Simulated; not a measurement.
Calculated ¹⁷O NMR of the central transition for RbPH2O4

Cell: a Materials Project structure (computed, not necessarily an observed phase), taken as it stands.

```cif
data_RbPH2O4
_symmetry_space_group_name_H-M 'P2_1/m'
_symmetry_Int_Tables_number 11
_cell_length_a 4.9017
_cell_length_b 6.2169
_cell_length_c 7.5463
_cell_angle_alpha 90.000
_cell_angle_beta 108.141
_cell_angle_gamma 90.000
loop_
_atom_site_label
_atom_site_type_symbol
_atom_site_symmetry_multiplicity
_atom_site_Wyckoff_symbol
_atom_site_fract_x
_atom_site_fract_y
_atom_site_fract_z
Rb Rb 2 e 0.7908 0.7500 0.7428
H3 H 2 e 0.8213 0.2500 0.6188
H5 H 2 b 0.5000 0.0000 0.0000
P P 2 e 0.2963 0.2500 0.7525
O9 O 2 e 0.0053 0.2500 0.5829
O11 O 2 e 0.5377 0.2500 0.6662
O13 O 4 f 0.2907 0.0448 0.8703
```

One atom of each set is listed.

Level of theory: DFT, PBE, plane waves and PAW, scalar-relativistic, 420 eV cutoff, Γ-centred 5×4×3 k-points, Fermi–Dirac smearing 0.02 eV.

¹⁷O has I = 5/2 and Q = -25.58 mb (Pyykkö 2018); at 21.1 T its Larmor frequency is ν₀ = 121.8 MHz. Only the quadrupole interaction is simulated: positions count from each site's isotropic chemical shift, and J coupling is left out, as are shift anisotropy and dipolar coupling, which fast spinning averages.

Problem. What does the ¹⁷O spectrum (fast magic-angle spinning) show for each site?

Solution. 

```json
{"site": "O9", "first shell": "1 H at 1.02 Å, 1 P at 1.59 Å, angle 116°; also 1 Rb at 2.93 Å", "C_Q (MHz)": "-7.17", "η": "0.83", "P_Q (MHz)": "7.96", "δ_QIS (ppm)": "-25.6", "breadth (kHz)": "7.04"}
{"site": "O11", "first shell": "1 P at 1.52 Å; also 1 H at 1.54 Å, 3 Rb at 3.00–3.33 Å", "C_Q (MHz)": "-5.88", "η": "0.10", "P_Q (MHz)": "5.89", "δ_QIS (ppm)": "-14.0", "breadth (kHz)": "3.77"}
{"site": "O13", "first shell": "1 H at 1.21 Å, 1 P at 1.56 Å, angle 119°; also 2 Rb at 2.97–3.32 Å", "C_Q (MHz)": "-5.87", "η": "0.61", "P_Q (MHz)": "6.22", "δ_QIS (ppm)": "-15.7", "breadth (kHz)": "4.42"}
```

δ_QIS = −(ν_Q²/30ν₀²)[I(I+1) − 3/4](1 + η²/3) × 10⁶ ppm with ν_Q = 3|C_Q|/[2I(2I−1)]; it falls as 1/B₀² in ppm, and the breadth as 1/B₀ in kHz.

At O11 V_zz points along its bond to P (within 1°).

Timing: the run behind this (16 atoms in its input) needed 13 s of wall time on one thread of Intel Xeon 6975P-C (Granite Rapids). Command: `dft run input.yaml --threads 1 --pin off --max-ram 2560MiB --backend cpu --events-out ev --progress --plain --runs-dir out`. The host was shared with other jobs. The program was a development build.
